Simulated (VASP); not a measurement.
# CdI2 (P-3m1) in VASP: further runs

The runs below take CdI2 through band structure, with PBEsol0, PBE, LDA, PBE+D4.

All numbers are computed with VASP 6.6.1; they aren't measurements. Logs are shortened: lines on timing, memory, paths and dates and some standing lists are left out, and cuts for length are marked.

## Step 1: The crystal as given

It takes space group P-3m1 (No. 164, trigonal). The conventional cell has a = 4.244 Å, b = 4.244 Å, c = 6.859 Å, α = 90.00°, β = 90.00°, γ = 120.00°. I (site symmetry 3m) has 3 Cd at 2.99 Å as nearest neighbours. Around Cd (site symmetry -3m) lie 6 I at 2.99 Å.

## Step 2: Band structure, PBEsol0

The input, POSCAR:

```
CdI2
1.0
    4.2440000000      0.0000000000      0.0000000000
   -2.1220000000      3.6754118137      0.0000000000
    0.0000000000      0.0000000000      6.8590000000
I Cd
2 1
Direct
    0.6666666667      0.3333333333      0.7508000000
    0.3333333333      0.6666666667      0.2492000000
    0.0000000000      0.0000000000      0.0000000000
```

The input, INCAR.step1:

```
SYSTEM = CdI2
  PREC = Accurate
  ENCUT = 520
  EDIFF = 1E-5
  ISMEAR = -1
  SIGMA = 0.05
  LREAL = .FALSE.
  LASPH = .TRUE.
  NELM = 60
  ALGO = Normal
  ISIF = 2
  LWAVE = .TRUE.
  LCHARG = .FALSE.
  GGA = PE
```

The input, INCAR.step2:

```
SYSTEM = CdI2
  PREC = Accurate
  ENCUT = 520
  EDIFF = 1E-7
  ISMEAR = -1
  SIGMA = 0.05
  LREAL = .FALSE.
  LASPH = .TRUE.
  NELM = 60
  ALGO = Normal
  ISIF = 2
  LWAVE = .FALSE.
  LCHARG = .FALSE.
  GGA = PS
  LHFCALC = .TRUE.
  AEXX = 0.25
  PRECFOCK = Normal
  HFRCUT = -1
  ISTART = 1
```

The input, KPOINTS:

```
regular mesh
0
G
  4 4 2
  0 0 0
```

The input, KPOINTS_OPT:

```
path GMKGALHA,LM,KH
12
line-mode
reciprocal
 0.0000000000  0.0000000000  0.0000000000  G
 0.5000000000  0.0000000000  0.0000000000  M

 0.5000000000  0.0000000000  0.0000000000  M
 0.3333333333  0.3333333333  0.0000000000  K

 0.3333333333  0.3333333333  0.0000000000  K
 0.0000000000  0.0000000000  0.0000000000  G

 0.0000000000  0.0000000000  0.0000000000  G
 0.0000000000  0.0000000000  0.5000000000  A

 0.0000000000  0.0000000000  0.5000000000  A
 0.5000000000  0.0000000000  0.5000000000  L

 0.5000000000  0.0000000000  0.5000000000  L
 0.3333333333  0.3333333333  0.5000000000  H

 0.3333333333  0.3333333333  0.5000000000  H
 0.0000000000  0.0000000000  0.5000000000  A

 0.5000000000  0.0000000000  0.5000000000  L
 0.5000000000  0.0000000000  0.0000000000  M

 0.3333333333  0.3333333333  0.0000000000  K
 0.3333333333  0.3333333333  0.5000000000  H
```

Potentials or basis: VASP PAW PBE potentials, release 64 (I, Cd).

Run with:

```bash
$ cat potpaw_PBE.64/I/POTCAR potpaw_PBE.64/Cd/POTCAR > POTCAR
$ cp INCAR.step1 INCAR
$ mpirun -np 1 vasp_std > vasp.out
$ cp INCAR.step2 INCAR
$ mpirun -np 1 vasp_std > vasp.out
```

OUTCAR:

```text
SYSTEM = CdI2
   PREC = Accurate
   ENCUT = 520
   EDIFF = 1E-7
   ISMEAR = -1
   LREAL = .FALSE.
   LASPH = .TRUE.
   NELM = 60
   ISIF = 2
   GGA = PS
   LHFCALC = .TRUE.
   AEXX = 0.25
   PRECFOCK = Normal
   ISTART = 1

 ion  position               nearest neighbor table
   1  0.667  0.333  0.751-   3 2.99   3 2.99   3 2.99
   2  0.333  0.667  0.249-   3 2.99   3 2.99   3 2.99
   3  0.000  0.000  0.000-   1 2.99   2 2.99   1 2.99   2 2.99   1 2.99   2 2.99

  LATTYP: Found a hexagonal cell.
 ALAT       =     4.2440000000
 C/A-ratio  =     1.6161639962

  Lattice vectors:

 A1 = (   4.2440000000,   0.0000000000,   0.0000000000)
 A2 = (  -2.1220000000,   3.6754118137,   0.0000000000)
 A3 = (   0.0000000000,   0.0000000000,   6.8590000000)

Analysis of symmetry for initial positions (statically):
=====================================================================
 Subroutine PRICEL returns:
 Original cell was already a primitive cell.

 Routine SETGRP: Setting up the symmetry group for a
 hexagonal supercell.

 Subroutine GETGRP returns: Found 12 space group operations
 (whereof 12 operations were pure point group operations)
 out of a pool of 24 trial point group operations.

The static configuration has the point symmetry D_3d.

Analysis of symmetry for dynamics (positions and initial velocities):
=====================================================================
 Subroutine PRICEL returns:
 Original cell was already a primitive cell.

 Routine SETGRP: Setting up the symmetry group for a
 hexagonal supercell.

 Subroutine GETGRP returns: Found 12 space group operations
 (whereof 12 operations were pure point group operations)
 out of a pool of 24 trial point group operations.

The dynamic configuration has the point symmetry D_3d.

 Subroutine INISYM returns: Found 12 space group operations
 (whereof 12 operations are pure point group operations),
 and found     1 'primitive' translations

----------------------------------------------------------------------------------------

                                     Primitive cell

  volume of cell :     106.9898

  direct lattice vectors                    reciprocal lattice vectors
     4.244000000  0.000000000  0.000000000     0.235626767  0.136039177  0.000000000
    -2.122000000  3.675411814  0.000000000     0.000000000  0.272078355  0.000000000
     0.000000000  0.000000000  6.859000000     0.000000000  0.000000000  0.145793847

  length of vectors
     4.244000000  4.244000000  6.859000000     0.272078355  0.272078355  0.145793847

  position of ions in fractional coordinates (direct lattice)
     0.666666667  0.333333333  0.750800000
     0.333333333  0.666666667  0.249200000
     0.000000000  0.000000000  0.000000000

  ion indices of the primitive-cell ions
   primitive index   ion index
                 1           1
                 2           2
                 3           3

----------------------------------------------------------------------------------------

 KPOINTS: regular mesh

Automatic generation of k-mesh.
 Grid dimensions read from file:
 generate k-points for:    4    4    2

 Generating k-lattice:

  Cartesian coordinates                     Fractional coordinates (reciprocal lattice)
     0.058906692  0.034009794  0.000000000     0.250000000  0.000000000  0.000000000
     0.000000000  0.068019589  0.000000000     0.000000000  0.250000000  0.000000000
     0.000000000  0.000000000  0.072896924     0.000000000  0.000000000  0.500000000

  Length of vectors
     0.068019589  0.068019589  0.072896924

  Shift w.r.t. Gamma in fractional coordinates (k-lattice)
     0.000000000  0.000000000  0.000000000

 Subroutine IBZKPT returns following result:
 ===========================================

 Found      8 irreducible k-points:

 Following reciprocal coordinates:
            Coordinates               Weight
  0.000000  0.000000  0.000000      1.000000
  0.250000 -0.000000  0.000000      6.000000
  0.500000 -0.000000  0.000000      3.000000
  0.250000  0.250000  0.000000      6.000000
[... 48 lines left out ...]
      5      -7.8552      2.00000
      6      -7.7779      2.00000
[... 9 lines left out ...]
     16       8.9768      0.00000
     17       8.9768      0.00000

 k-point     2 :       0.2500   -0.0000    0.0000
  band No.  band energies     occupation
      1     -12.0414      2.00000
      2     -11.5234      2.00000
      3      -7.9745      2.00000
      4      -7.8643      2.00000
      5      -7.7949      2.00000
      6      -7.7685      2.00000
[... 9 lines left out ...]
     16       8.8973      0.00000
     17       9.4101      0.00000

 k-point     3 :       0.5000   -0.0000    0.0000
  band No.  band energies     occupation
      1     -11.5992      2.00000
      2     -11.5887      2.00000
      3      -7.9663      2.00000
      4      -7.8643      2.00000
      5      -7.7645      2.00000
      6      -7.7149      2.00000
[... 9 lines left out ...]
     16       8.3687      0.00000
     17       9.1534      0.00000

 k-point     4 :       0.2500    0.2500    0.0000
  band No.  band energies     occupation
      1     -11.6613      2.00000
      2     -11.5149      2.00000
      3      -7.9024      2.00000
      4      -7.8191      2.00000
      5      -7.7753      2.00000
      6      -7.7278      2.00000
[... 9 lines left out ...]
     16       9.3963      0.00000
     17       9.5210      0.00000

 k-point     5 :       0.0000    0.0000    0.5000
  band No.  band energies     occupation
      1     -12.1697      2.00000
      2     -11.8068      2.00000
      3      -8.0020      2.00000
      4      -8.0020      2.00000
      5      -7.8459      2.00000
      6      -7.7780      2.00000
[... 9 lines left out ...]
     16       8.7422      0.00000
     17       8.7422      0.00000

 k-point     6 :       0.2500   -0.0000    0.5000
  band No.  band energies     occupation
      1     -11.8825      2.00000
      2     -11.6996      2.00000
      3      -7.9751      2.00000
      4      -7.8794      2.00000
      5      -7.7936      2.00000
      6      -7.7810      2.00000
[... 9 lines left out ...]
     16       9.0627      0.00000
     17       9.6839      0.00000

 k-point     7 :       0.5000   -0.0000    0.5000
  band No.  band energies     occupation
      1     -11.6647      2.00000
      2     -11.5115      2.00000
      3      -7.9687      2.00000
      4      -7.8677      2.00000
      5      -7.7589      2.00000
      6      -7.7151      2.00000
[... 9 lines left out ...]
     16       8.3708      0.00000
     17       9.0936      0.00000

 k-point     8 :       0.2500    0.2500    0.5000
  band No.  band energies     occupation
      1     -11.5923      2.00000
      2     -11.5833      2.00000
      3      -7.8888      2.00000
      4      -7.8205      2.00000
      5      -7.7743      2.00000
      6      -7.7271      2.00000
[... 9 lines left out ...]
     16       8.5722      0.00000
     17       9.7293      0.00000

------------------------ aborting loop because EDIFF is reached ----------------------------------------

  FORCE on cell =-STRESS in cart. coord.  units (eV):
  Direction    XX          YY          ZZ          XY          YZ          ZX
  --------------------------------------------------------------------------------------
  -------------------------------------------------------------------------------------
  Total       -0.2967937     -0.2967937     -0.4706350      0.0000000      0.0000000      0.0000000
  in kB       -4.4445020     -4.4445020     -7.0477844      0.0000000      0.0000000      0.0000000
  external PRESSURE =      -5.3122628 kB  Pullay stress =       0.0000000 kB

 VOLUME and BASIS-vectors are now :
 -----------------------------------------------------------------------------
  energy-cutoff  :      520.00
  volume of cell :      106.99
      direct lattice vectors                 reciprocal lattice vectors
     4.244000000  0.000000000  0.000000000     0.235626767  0.136039177  0.000000000
    -2.122000000  3.675411814  0.000000000     0.000000000  0.272078355  0.000000000
     0.000000000  0.000000000  6.859000000     0.000000000  0.000000000  0.145793847

 POSITION                                       TOTAL-FORCE (eV/Angst)
 -----------------------------------------------------------------------------------
      2.12200      1.22514      5.14974        -0.000000     -0.000000      0.156283
     -0.00000      2.45027      1.70926         0.000000      0.000000     -0.156283
      0.00000      0.00000      0.00000         0.000000      0.000000      0.000000
 -----------------------------------------------------------------------------------
    total drift:                               -0.000000      0.000000      0.000000

  FREE ENERGIE OF THE ION-ELECTRON SYSTEM (eV)
  ---------------------------------------------------
  free  energy   TOTEN  =        -8.3480976524 eV

  energy  without entropy=       -8.3480976523  energy(sigma->0) =       -8.34809765
```

Run time: 36 min. Hardware: 1 thread of Intel Xeon 6975P-C (Granite Rapids), shared host; peak memory 0.27 GiB.

Results:

```
Free energy             : -8.3481 eV
Pressure                : -0.5 GPa
Largest force           : 0.156 eV/Å
Band gap on the k mesh  : 4.00 eV, indirect (least direct gap 4.22 eV)
Band gap along the path : 3.98 eV, indirect (least direct gap 4.22 eV)
```

Forces on the atoms (eV/Å):
```
I    0.000  0.000  0.156
I    0.000  0.000 -0.156
Cd   0.000  0.000  0.000
```

Levels at the corners of the path, in eV from the valence-band top:
| point | band 9 | band 10 | band 11 | band 12 | band 13 | band 14 | band 15 | band 16 | band 17 |
| --- | --- | --- | --- | --- | --- | --- | --- | --- | --- |
| Γ | -0.30 | -0.30 | -0.16 | -0.16 | -0.13 | 4.08 | 5.99 | 8.09 | 8.09 |
| M | -3.03 | -2.17 | -1.66 | -0.75 | -0.13 | 4.29 | 6.59 | 7.48 | 8.27 |
| M | -3.03 | -2.17 | -1.66 | -0.75 | -0.13 | 4.29 | 6.59 | 7.48 | 8.27 |
| K | -2.40 | -2.40 | -2.11 | -1.19 | -1.19 | 4.34 | 8.82 | 8.82 | 9.10 |
| K | -2.40 | -2.40 | -2.11 | -1.19 | -1.19 | 4.34 | 8.82 | 8.82 | 9.10 |
| Γ | -0.30 | -0.30 | -0.16 | -0.16 | -0.13 | 4.08 | 5.99 | 8.09 | 8.09 |
| Γ | -0.30 | -0.30 | -0.16 | -0.16 | -0.13 | 4.08 | 5.99 | 8.09 | 8.09 |
| A | -1.73 | -0.44 | -0.44 | 0.00 | 0.00 | 5.32 | 6.06 | 7.86 | 7.86 |
| A | -1.73 | -0.44 | -0.44 | 0.00 | 0.00 | 5.32 | 6.06 | 7.86 | 7.86 |
| L | -3.51 | -1.43 | -1.31 | -0.54 | -0.48 | 4.00 | 6.49 | 7.48 | 8.21 |
| L | -3.51 | -1.43 | -1.31 | -0.54 | -0.48 | 4.00 | 6.49 | 7.48 | 8.21 |
| H | -2.93 | -2.93 | -2.49 | -0.29 | -0.29 | 5.24 | 7.17 | 7.17 | 8.80 |
| H | -2.93 | -2.93 | -2.49 | -0.29 | -0.29 | 5.24 | 7.17 | 7.17 | 8.80 |
| A | -1.73 | -0.44 | -0.44 | 0.00 | 0.00 | 5.32 | 6.06 | 7.86 | 7.86 |
| L | -3.51 | -1.43 | -1.31 | -0.54 | -0.48 | 4.00 | 6.49 | 7.48 | 8.21 |
| M | -3.03 | -2.17 | -1.66 | -0.75 | -0.13 | 4.29 | 6.59 | 7.48 | 8.27 |
| K | -2.40 | -2.40 | -2.11 | -1.19 | -1.19 | 4.34 | 8.82 | 8.82 | 9.10 |
| H | -2.93 | -2.93 | -2.49 | -0.29 | -0.29 | 5.24 | 7.17 | 7.17 | 8.80 |

Caveat: the k mesh is coarse (spacing up to 0.46 Å⁻¹), so the values aren't converged, least of all with exact exchange; the PAW data sets were made with another functional, which shifts forces and pressure a little; spin-orbit coupling is left out, which moves the levels of the heavy elements.

(Part 1 of 2 ends here.)
